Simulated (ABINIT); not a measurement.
YbS:

```
CELL_PARAMETERS angstrom
0.00000 2.83850 2.83850
2.83850 0.00000 2.83850
2.83850 2.83850 0.00000
ATOMIC_POSITIONS crystal
Yb 0.50000 0.50000 0.50000
S 0.00000 0.00000 0.00000
```

```yaml
Program: ABINIT 10.8.3 (patched build)
Task: relaxation of cell and atoms
Functional: LDA
Potentials_or_basis: JTH PAW LDA v2.0
Cutoff: 544 eV
k_mesh: 6 × 6 × 6
Occupations: fermi-dirac, width 0.05 eV
Spin: collinear spin, ferromagnetic start
Starting_moments: "[1.0, 0.0] μB"
```

At the start: pressure -8.1 GPa; volume 22.87 Å³/atom.

Q: How do energy, volume and symmetry change on relaxing?

A: Over 6 steps the energy falls by 80.0 meV/atom and the volume is 20.07 Å³/atom (-12.2 %); space group Fm-3m (No. 225, to 0.05 Å); moment 0.00 μB per cell.

Step by step:
| step | energy change (eV) | largest force (eV/Å) | pressure (GPa) | volume (Å³) |
| --- | --- | --- | --- | --- |
| 1 | 0.0000 | 0.0000 | -8.12 | 45.74 |
| 2 | -0.0530 | 0.0000 | -6.94 | 44.61 |
| 3 | -0.1543 | 0.0000 | 2.04 | 39.22 |
| 4 | -0.1599 | 0.0000 | -0.31 | 40.29 |
| 5 | -0.1601 | 0.0000 | -0.01 | 40.15 |
| 6 | -0.1601 | 0.0000 | 0.00 | 40.14 |

Final structure:
```yaml
crystal:
  lattice:
    - [0.00000, 2.71766, 2.71766]
    - [2.71766, 0.00000, 2.71766]
    - [2.71766, 2.71766, 0.00000]
  atoms:
    - { symbol: Yb, position: [0.50000, 0.50000, 0.50000] }
    - { symbol: S, position: [0.00000, 0.00000, 0.00000] }
```

Caveat: small starting moments can end in a higher magnetic state in this program; the volume moved by -12 % from the deposited cell, more than functionals usually miss; without U or exact exchange the f levels are misplaced, which can shift volumes.
